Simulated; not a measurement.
Set up this calculation, as the native input.

```yaml
Task: band structure
Functional: PBEsol
Potentials_or_basis: all-electron PAW datasets made for the crystal
Cutoff: 300 eV (chosen from the basis error)
k_mesh: 6 × 6 × 7
Occupations: fermi-dirac, width 0.05 eV
Spin: no spin polarisation
```

LaN:

```
CELL_PARAMETERS angstrom
4.45848 0.00000 0.00000
0.00000 4.45848 0.00000
0.00000 0.00000 3.75611
ATOMIC_POSITIONS crystal
La 0.00000 0.50000 0.73851
La 0.50000 0.00000 0.26149
N 0.00000 0.00000 0.00000
N 0.50000 0.50000 0.00000
```

The cell comes from a database or a generator and needn't be the stable form of this composition.

The input as run:

input.yaml

```yaml
crystal:
  lattice:
    - [4.458485, 0.0, 0.0]
    - [0.0, 4.458485, 0.0]
    - [0.0, 0.0, 3.756109]
  atoms:
    - { symbol: La, position: [0.0, 0.5, 0.73851] }
    - { symbol: La, position: [0.5, 0.0, 0.26149] }
    - { symbol: "N", position: [0.0, 0.0, 0.0] }
    - { symbol: "N", position: [0.5, 0.5, 0.0] }
kpoints:
  mp_grid: { grid: [6, 6, 7] }
  band_path:
    path:
      - [0.0, 0.0, 0.0]
      - [0.0, 0.5, 0.0]
      - [0.5, 0.5, 0.0]
      - [0.0, 0.0, 0.0]
      - [0.0, 0.0, 0.5]
      - [0.0, 0.5, 0.5]
      - [0.5, 0.5, 0.5]
      - [0.0, 0.0, 0.5]
    npoints: 12
scf:
  occupations: { method: fermi_dirac, width: 0.05 }
hamiltonian:
  xc: pbesol
  pseudopotentials: { kind: all_electron, datasets: crystal }
output:
  forces: true
  stress: true
  eigenvalues: true
```

Potentials or basis: all-electron PAW datasets made for the crystal.

Command:

```sh
$ dft run input.yaml --threads 4 --pin off --max-ram 12288MiB --backend cpu --events-out ev --progress --plain --runs-dir out
```

It gave:

| Item | Value |
| --- | --- |
| Pressure | -4.1 GPa |
| Largest force | 0.143 eV/Å |
| Band gap on the k mesh | 1.63 eV, indirect (least direct gap 1.90 eV) |
| Band gap along the path | 1.60 eV, indirect (least direct gap 1.90 eV) |

Caveat: spin-orbit coupling is left out, which moves the levels of the heavy elements.

Run time: 24 s on 4 threads of Intel(R) Xeon(R) Processor @ 2.50GHz (Skylake/Cascade Lake), with other jobs on the host, peak memory 0.63 GiB.
